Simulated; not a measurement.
# TiAg: further runs, part 2 of 2

### Step 4. Electrostatic potential, PBE (the (0 0 1) slab of TiAg, cut from the database cell, not relaxed)

The input, input.yaml:

```yaml
crystal:
  lattice:
    - [2.90381219, 0.0, 0.0]
    - [0.0, 2.90381219, 0.0]
    - [0.0, 0.0, 29.2037884388]
  atoms:
    - { symbol: Ag, position: [0.5, 0.0, 0.2568159955] }
    - { symbol: Ti, position: [0.0, 0.5, 0.3283130643] }
    - { symbol: Ti, position: [0.5, 0.0, 0.3932058425] }
    - { symbol: Ag, position: [0.0, 0.5, 0.4647029113] }
    - { symbol: Ag, position: [0.5, 0.0, 0.5352970887] }
    - { symbol: Ti, position: [0.0, 0.5, 0.6067941575] }
    - { symbol: Ti, position: [0.5, 0.0, 0.6716869357] }
    - { symbol: Ag, position: [0.0, 0.5, 0.7431840045] }
  periodic: [true, true, false]
hamiltonian:
  xc: pbe
  pseudopotentials: { kind: paw }
kpoints:
  mp_grid: { grid: [9, 9, 1] }
scf:
  occupations: { method: fermi_dirac, width: 0.05 }
output:
  forces: true
  eigenvalues: true
  write_density: true
  write_potential: true
  elf: true
  volumetric_format: npy
```

Potentials or basis: built-in PAW.

Started as:

```bash
> dft run input.yaml --threads 4 --pin off --max-ram 11264MiB --backend cpu --events-out ev --progress --plain --runs-dir out
```

Standard output:

```text
Warning: crystal.periodic: the lattice vector that does not repeat stood 0.000° off the slab's normal, 29.204 Å along it as the deck builds it. The run solves the slab on a vector along the normal, 52.208 Å long, with every atom where it was (on the deck's vector they left 15.00 Å outside them, and the widest stretch free of ions among them is 2.09 Å). A fractional position that the run reports is one of the run's cell, which starts as this one, and not of the deck's: it goes into a deck with that cell's vectors. The slab on that cell runs as it stands in a deck that lists each atom with its symbol and moment, types crystal.periodic and leaves out crystal.checkpoint, crystal.saddle_side, crystal.structure_sha256, crystal.space_group, crystal.setting, crystal.reduce_to_primitive, crystal.supercell, crystal.defects and each atom's wyckoff. Where those keys changed the vectors of the plane, lay the indices of each lattice_plane and lattice_line anew on these rows. Along the normal they count this vector already. An outside_sphere can name other atoms there (type this run's as sites). In the order of the run's atom list the slab is: crystal.lattice: [[2.90381219, 0.0, 0.0], [0.0, 2.90381219, 0.0], [0.0, 0.0, 52.20757687647275]]; position: [0.5, 0.0, 0.14365730893865092]; position: [0.0, 0.5, 0.18365122162626457]; position: [0.5, 0.0, 0.2199508371062698]; position: [0.0, 0.5, 0.25994474979388343]; position: [0.5, 0.0, 0.2994336045759904]; position: [0.0, 0.5, 0.339427517263604]; position: [0.5, 0.0, 0.37572713274360925]; position: [0.0, 0.5, 0.4157210454312229];
Warning: RAYON_NUM_THREADS=4 ignored (pool sized by the plan → 4); use --threads N
crystal.periodic: the lattice vector that does not repeat stood 0.000° off the slab's normal, 29.204 Å along it as the deck builds it. The run solves the slab on a vector along the normal, 52.208 Å long, with every atom where it was (on the deck's vector they left 15.00 Å outside them, and the widest stretch free of ions among them is 2.09 Å). A fractional position that the run reports is one of the run's cell, which starts as this one, and not of the deck's: it goes into a deck with that cell's vectors. The slab on that cell runs as it stands in a deck that lists each atom with its symbol and moment, types crystal.periodic and leaves out crystal.checkpoint, crystal.saddle_side, crystal.structure_sha256, crystal.space_group, crystal.setting, crystal.reduce_to_primitive, crystal.supercell, crystal.defects and each atom's wyckoff. Where those keys changed the vectors of the plane, lay the indices of each lattice_plane and lattice_line anew on these rows. Along the normal they count this vector already. An outside_sphere can name other atoms there (type this run's as sites). In the order of the run's atom list the slab is: crystal.lattice: [[2.90381219, 0.0, 0.0], [0.0, 2.90381219, 0.0], [0.0, 0.0, 52.20757687647275]]; position: [0.5, 0.0, 0.14365730893865092]; position: [0.0, 0.5, 0.18365122162626457]; position: [0.5, 0.0, 0.2199508371062698]; position: [0.0, 0.5, 0.25994474979388343]; position: [0.5, 0.0, 0.2994336045759904]; position: [0.0, 0.5, 0.339427517263604]; position: [0.5, 0.0, 0.37572713274360925]; position: [0.0, 0.5, 0.4157210454312229];
Engine: dft, aarch64-unknown-linux-gnu
Pseudopotentials: kind: paw
Pseudopotential: Ag, paw, valence charge 19, recommended cutoff 420 eV (normal), Ag.paw
Pseudopotential: Ti, paw, valence charge 12, recommended cutoff 420 eV (normal), Ti.paw
Functional definition: PBE
  parameter kappa = 0.804
  parameter beta = 0.06672455060314922
  exchange = pbe_x(kappa = kappa, mu = beta*pi^2/3)
  correlation = pbe_c(beta = beta)
Crystal: 8 atoms, lattice volume = 440.221 Å³
Basis set: ecut = 420 eV, 8515 PW (Γ), exchange–correlation on 40×40×720 points (8 copies of the dense FFT grid, shifted against one another)
Bands: 75, of which v1, the nominal top of the filled ones, is band 62 counted from 1 (61 counted from 0)
Symmetry: 16 space group operations
Space group: P4/nmm (ITA 129), of the structure as read, at distance tolerance 7.6e-5 Å
k-points: 15 of 81
Non-local potential: Ag, projectors of the file, l = 0: 3, l = 1: 2, l = 2: 2, l = 3: 1
[... 31 lines left out ...]
  E_hartree    = 628234.852826
  E_xc         = -1129.776915
  E_vxc        = -1427.780584  (∫ρ·V_xc dr)
  E_paw        = -19795.993480  (= ΣΔE_a)
  E_vpaw       = -2326.559081  (= ΣTr[D̂ρ^β])
  E_aug_tail   = 0.001752  (compensation charges beyond the density's cutoff)
  E_ewald      = 609069.751031
  E_smearing   = -0.050582  (= −TS)
  E_closure    = -0.000000  (closes the sum)
  Σ components = -40360.674311   (vs F -40360.674311, Δ=0.00e0)
--- Forces (eV/Å), atoms counted from 1 ---
  atom   1  Ag     0.00000000     0.00000000     0.07055234
  atom   2  Ti    -0.00000000     0.00000000    -0.11253853
  atom   3  Ti     0.00000000     0.00000000    -0.08637659
  atom   4  Ag     0.00000000     0.00000000    -0.12272815
  atom   5  Ag     0.00000000     0.00000000     0.12272815
  atom   6  Ti     0.00000000     0.00000000     0.08637659
  atom   7  Ti    -0.00000000     0.00000000     0.11253853
  atom   8  Ag     0.00000000     0.00000000    -0.07055234
  max |Σ_I F_I| component: 1.39e-17 eV/Å
--- Band table (eV; the first three rows and the last of 15) ---
  k-point 0: bands = ["-96.1519", "-96.1417", "-95.9500", "-95.9500", "-60.7515", "-60.7514", "-60.6099", "-60.6099", "-59.6510", "-59.5823", "-59.5823", "-59.5796", "-59.5535", "-59.5535", "-59.4305", "-59.4305", "-59.3783", "-59.3783", "-59.3783", "-59.3783", "-37.1291", "-37.1290", "-36.8537", "-36.8537", "-36.8537", "-36.8537", "-36.7321", "-36.7321", "-36.6608", "-36.6608", "-36.6608", "-36.6608", "-11.0921", "-10.2142", "-10.0439", "-10.0323", "-9.9708", "-9.5133", "-9.5133", "-9.3643", "-9.3421", "-9.2181", "-8.6876", "-8.5306", "-8.5306", "-8.5222", "-7.8533", "-7.8533", "-7.8533", "-7.8533", "-7.7240", "-7.5878", "-7.5878", "-7.3623", "-7.3564", "-7.3564", "-6.9585", "-6.0089", "-5.8279", "-5.3320", "-5.3252", "-4.7484", "-3.6807", "-3.6737", "-3.1502", "-2.8104", "-2.6342", "-2.6342", "-2.6130", "-2.6130", "-2.3620", "-1.5508", "-1.4367", "-1.4362", "-1.3968"]
  k-point 1: bands = ["-96.1510", "-96.1414", "-95.9494", "-95.9494", "-60.7432", "-60.7432", "-60.6083", "-60.6082", "-59.6495", "-59.5971", "-59.5807", "-59.5748", "-59.5625", "-59.5536", "-59.4298", "-59.4298", "-59.3877", "-59.3877", "-59.3776", "-59.3776", "-37.1235", "-37.1235", "-36.9164", "-36.9164", "-36.8448", "-36.8448", "-36.7147", "-36.7147", "-36.6977", "-36.6977", "-36.6623", "-36.6623", "-10.8479", "-10.0803", "-9.8988", "-9.8365", "-9.7637", "-9.4216", "-9.3964", "-9.2643", "-9.2304", "-9.0791", "-8.7500", "-8.6189", "-8.5107", "-8.1961", "-7.9988", "-7.9975", "-7.9264", "-7.8961", "-7.8416", "-7.8415", "-7.5046", "-7.4513", "-7.4470", "-7.4470", "-6.6437", "-5.8532", "-5.6476", "-5.2181", "-5.2086", "-4.6992", "-3.5945", "-3.5902", "-3.2811", "-2.9571", "-2.6177", "-2.6060", "-2.4695", "-2.4053", "-2.2080", "-1.9159", "-1.8937", "-1.7163", "-1.7039"]
  k-point 2: bands = ["-96.1485", "-96.1407", "-95.9478", "-95.9478", "-60.7215", "-60.7215", "-60.6049", "-60.6049", "-59.6470", "-59.6218", "-59.5833", "-59.5763", "-59.5757", "-59.5543", "-59.4281", "-59.4281", "-59.4114", "-59.4114", "-59.3757", "-59.3757", "-37.1218", "-37.1217", "-37.0393", "-37.0393", "-36.8207", "-36.8207", "-36.7802", "-36.7802", "-36.7031", "-36.7031", "-36.6676", "-36.6676", "-10.2608", "-9.9531", "-9.5066", "-9.4829", "-9.4252", "-9.2266", "-9.1579", "-8.8613", "-8.8339", "-8.6999", "-8.6971", "-8.5026", "-8.4770", "-8.3162", "-8.1648", "-8.1635", "-8.0925", "-7.8138", "-7.8138", "-7.6656", "-7.6655", "-7.6380", "-7.6235", "-7.4658", "-6.1343", "-5.5301", "-5.2711", "-4.9472", "-4.8590", "-4.5940", "-3.5860", "-3.4660", "-3.4250", "-2.9529", "-2.7118", "-2.6262", "-2.6247", "-2.3463", "-2.1672", "-2.1545", "-1.7979", "-1.7675", "-1.3992"]
  k-point 14: bands = ["-96.1367", "-96.1364", "-95.9398", "-95.9398", "-60.6323", "-60.6323", "-60.5667", "-60.5667", "-59.6597", "-59.6596", "-59.6214", "-59.6178", "-59.6031", "-59.5992", "-59.4492", "-59.4492", "-59.4492", "-59.4492", "-59.4181", "-59.4181", "-37.2132", "-37.2132", "-37.2114", "-37.2114", "-36.9481", "-36.9481", "-36.9141", "-36.9141", "-36.8698", "-36.8698", "-36.8037", "-36.8037", "-9.9942", "-9.9887", "-9.8125", "-9.8115", "-9.4524", "-9.4523", "-8.8506", "-8.8505", "-8.8374", "-8.8372", "-8.4329", "-8.3911", "-8.1592", "-8.1580", "-8.0304", "-8.0287", "-7.1053", "-6.9990", "-6.8951", "-6.8951", "-5.5849", "-5.5622", "-5.5275", "-5.5006", "-5.0272", "-4.9201", "-4.8630", "-4.7954", "-3.5644", "-3.0635", "-2.8592", "-2.5079", "-1.9559", "-1.5797", "-1.4387", "-1.4312", "-1.3657", "-1.3598", "-1.0723", "-0.9805", "-0.3333", "-0.3327", "-0.0263"]
```

Wall time 11 s (4 threads of Arm Neoverse V2, shared host); peak memory 1.2 GiB.

Results:

```yaml
Free_energy: -40360.6743 eV
Largest_force: 0.123 eV/Å
Band_gap_on_the_k_mesh: none (metal or under the smearing width)
```

Forces on the atoms (eV/Å):
```
Ag   0.000  0.000  0.071
Ti   0.000  0.000 -0.113
Ti   0.000  0.000 -0.086
Ag   0.000  0.000 -0.123
Ag   0.000  0.000  0.123
Ti   0.000  0.000  0.086
Ti   0.000  0.000  0.113
Ag   0.000  0.000 -0.071
```

Levels at points of the mesh, in eV from the Fermi level:
```csv
k point,band 58,band 59,band 60,band 61,band 62,band 63,band 64,band 65,band 66,band 67
"(0.00, 0.00, 0.00)",-2.33,-2.15,-1.65,-1.64,-1.07,0.00,0.01,0.53,0.87,1.05
```

### Step 5. Summary

| boundary along the surface normal | gap on the mesh (eV) | largest force (eV/Å) |
| --- | --- | --- |
| dipole_correction | none | 0.12 |
| images | none | 0.12 |
| isolated | none | 0.12 |

Alike in all rows: task electrostatic potential; level PBE; potentials or basis built-in PAW; no spin polarisation; cell the (0 0 1) slab of TiAg, cut from the database cell, not relaxed; k mesh 9 × 9 × 1; cutoff (eV) 420; smearing fermi-dirac 0.05 eV.

Total energies depend on the potentials used, so only differences within one code and one set of settings carry meaning.
